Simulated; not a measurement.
# Na2H6PtO6: a ladder of calculations

Cell of run 1: an entry of the Crystallography Open Database (COD).

Space group P-3 (No. 147); a = 5.8310, c = 4.7550 Å, γ = 120.00°.

| site | Wyckoff | site symmetry | x | y | z |
| --- | --- | --- | --- | --- | --- |
| Na | 2d | 3.. | 0.3333 | 0.6667 | 0.0000 |
| H | 6g | 1 | 0.3460 | 0.1490 | 0.4040 |
| Pt | 1a | -3.. | 0.0000 | 0.0000 | 0.0000 |
| O | 6g | 1 | 0.2960 | 0.0230 | 0.2560 |

One atom of each set is listed.

Relaxed positions (PBE, cell held):

Na (0.3333, 0.6667, 0.0553)
H (0.3244, 0.1445, 0.3961)
Pt (0.0000, 0.0000, 0.0000)
O (0.2976, 0.0202, 0.2431)

All runs are DFT with the program (plane waves and PAW, scalar-relativistic unless spin–orbit coupling is named, Γ-centred meshes, Fermi–Dirac smearing where given) in this cell.

Run 1: PBE, atoms as given; 420 eV, 5×5×5 k-points, smearing 0.02 eV.
Run 2: PBE, atoms relaxed; 420 eV, 5×5×5 k-points, smearing 0.02 eV.
Run 3: r2SCAN, at the relaxed atoms; 500 eV, 5×5×5 k-points, smearing 0.02 eV.
Run 4: PBE, gradients read without the response of the cores, at the relaxed atoms; 420 eV, 5×5×5 k-points, smearing 0.02 eV.

```json
{"run": "1", "Na V_zz (η)": "0.67 (0.00)", "H V_zz (η)": "4.61 (0.07)", "Pt V_zz (η)": "2.68 (0.00)", "O V_zz (η)": "-13.02 (0.93)"}
{"run": "2", "Na V_zz (η)": "0.61 (0.00)", "H V_zz (η)": "3.67 (0.08)", "Pt V_zz (η)": "1.52 (0.00)", "O V_zz (η)": "-13.01 (0.73)"}
{"run": "3", "Na V_zz (η)": "?", "H V_zz (η)": "?", "Pt V_zz (η)": "?", "O V_zz (η)": "?"}
{"run": "4", "Na V_zz (η)": "0.60 (0.00)", "H V_zz (η)": "3.67 (0.08)", "Pt V_zz (η)": "1.17 (0.00)", "O V_zz (η)": "-13.34 (0.73)"}
```

V_zz in 10²¹ V/m².

Q: Estimate the row of run 3.

A: Na: 0.60 (0.00); H: 3.58 (0.08); Pt: 1.46 (0.00); O: -13.39 (0.72). It lies nearest to run 4, from whose tensors on these sites it differs by 0.29 at most (largest principal value of the difference, on Pt). Taken one at a time, the positions of the atoms (as given or relaxed) move the tensors on these sites by up to 3.26 (largest principal value of the change, on O), the functional (r2SCAN with its higher cutoff) by 0.44 (O), the response of the cores by 0.35 (Pt).

Leaving out spin–orbit coupling shifts gradients on Pt by a few per cent, and by more where contributions nearly cancel. With these PAW files V_zz is typically within 2 to 3 % of all-electron values, but misses above 10 % occur on Pt. In runs 1, 3 the atoms aren't at the calculated equilibrium (largest force 2.2, 0.45 eV/Å).

Run times: 4 timed runs behind this (inputs of 15 atoms) took 11 to 51 s of wall time each, on one thread of Intel Xeon Platinum 8375C (Ice Lake). Launch command: `dft run input.yaml --threads 1 --pin off --max-ram 2560MiB --backend cpu --events-out ev --progress --plain --runs-dir out`. The hosts were shared with other jobs. The program was a development build.
